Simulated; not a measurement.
**Yb on a Hf site in HfO2**

Computed with a plane-wave PAW code (scalar-relativistic, PAW set soft_2): PBE+U (Yb 6 eV), collinear spin where a state has unpaired electrons to hold, 420 eV cutoff, k-mesh 2×2×2 shifted by half a step. The host itself was relaxed with PBE.

The relaxed host crystal (Kohn–Sham gap 4.04 eV over the whole zone):

```cif
data_structure
_symmetry_space_group_name_H-M 'P 1'
_symmetry_Int_Tables_number 1
_cell_length_a 5.1609
_cell_length_b 5.2121
_cell_length_c 5.3519
_cell_angle_alpha 90.000
_cell_angle_beta 99.666
_cell_angle_gamma 90.000
_cell_volume 141.92
loop_
_atom_site_label
_atom_site_type_symbol
_atom_site_fract_x
_atom_site_fract_y
_atom_site_fract_z
_atom_site_occupancy
Hf1 Hf 0.27573 0.45706 0.70837 1
Hf2 Hf 0.72427 0.95706 0.79163 1
Hf3 Hf 0.72427 0.54294 0.29163 1
Hf4 Hf 0.27573 0.04294 0.20837 1
O1 O 0.44918 0.74279 0.97665 1
O2 O 0.55082 0.24279 0.52335 1
O3 O 0.55082 0.25721 0.02335 1
O4 O 0.44918 0.75721 0.47665 1
O5 O 0.06712 0.32865 0.34842 1
O6 O 0.93288 0.82865 0.15158 1
O7 O 0.93288 0.67135 0.65158 1
O8 O 0.06712 0.17135 0.84842 1
```

Supercell of 24 atoms, rows of the matrix [[1,0,1],[-1,1,0],[-1,-1,0]] times the cell vectors; Yb on a Hf site at (0.276, 0.457, 0.708) in fractions of the cell above. Atoms are relaxed at the host's cell; charged cells sit in a uniform background. The cell loses 1 of its 8 Hf, so this is a heavily doped crystal.

Q: How does the lattice relax around the defect, and where do the electrons go?

A: Distances from the Yb atom (Å), by shell of the perfect crystal:

```
shell      perfect crystal             charge 0            charge -1            charge -2
  2 O  2.06 (2.05 to 2.07)                 2.17                 2.16                 2.24
  3 O  2.16 (2.15 to 2.17)  2.26 (2.23 to 2.28)  2.25 (2.24 to 2.28)  2.34 (2.29 to 2.39)
  2 O                 2.27  2.32 (2.31 to 2.34)  2.33 (2.32 to 2.34)  2.39 (2.38 to 2.40)
```

| charge | moment of the cell (μB) | moment on Yb (μB) | 4f electrons on Yb | gap of the cell on the mesh (eV) | carriers |
| --- | --- | --- | --- | --- | --- |
| 0 | 1.50 | 0.97 | 13.0 | 0.00 | in a band of the host or near its edge |
| -1 | 1.00 | 0.97 | 13.0 | 2.26 | none in the bands |
| -2 | 0.00 | 0.00 | – | 1.81 | none in the bands |

On this mesh the host's own supercell has a gap of 4.31 eV.

The moment on Yb matches Yb3+ (4f13) at charge -1 and Yb2+ (4f14) at charge -2. At charge 0 the moment on Yb stays as at -1, so the hole isn't in its 4f shell. At charge 0 a carrier lies in a band of the host or at its edge (levels aligned by the semicore states), so it isn't shown to be bound to the defect (semilocal functionals spread carriers too far and can miss a bound one), and no level is taken from that state.

No formation energy is given, since the elements' reference energies were found without the U used here.

Charge-transition levels, with point-charge and potential-alignment terms: (-1/-2) lies 3.05 eV above the valence band top. Lowest charge for a Fermi level at mid gap: -1, at the conduction band bottom: -2 (among the charges 0, -1, -2).

Caveats: at charge 0: bands were filled unevenly over the k points at some point of the run, open f or d shells may hold a state above the lowest; at charge -1: open f or d shells may hold a state above the lowest; semilocal functionals make gaps too small, which shifts levels too; small supercell, so energies and levels can be off by tenths of an eV; only one start was made, so other minima are possible.

Time and hardware: 8 of the runs behind this took 3 s to 3.5 min of wall time each (median 38 s), on 8 threads of Arm Neoverse V1. Of these: PBE single point (24 atoms), 3 s; PBE cell relaxation (2 runs, 12 atoms), 28 to 30 s each; PBE+U relaxation (3 runs, 24 atoms), 47 s to 2.8 min each; PBE phonon run, 3.5 min. Launch command: `dft run input.yaml --threads 8 --pin off --max-ram 16384MiB --backend cpu --events-out ev --progress --plain --runs-dir out`. Each time covers all that its run computed. The machines were shared, so the times are rough. The program was a development build.
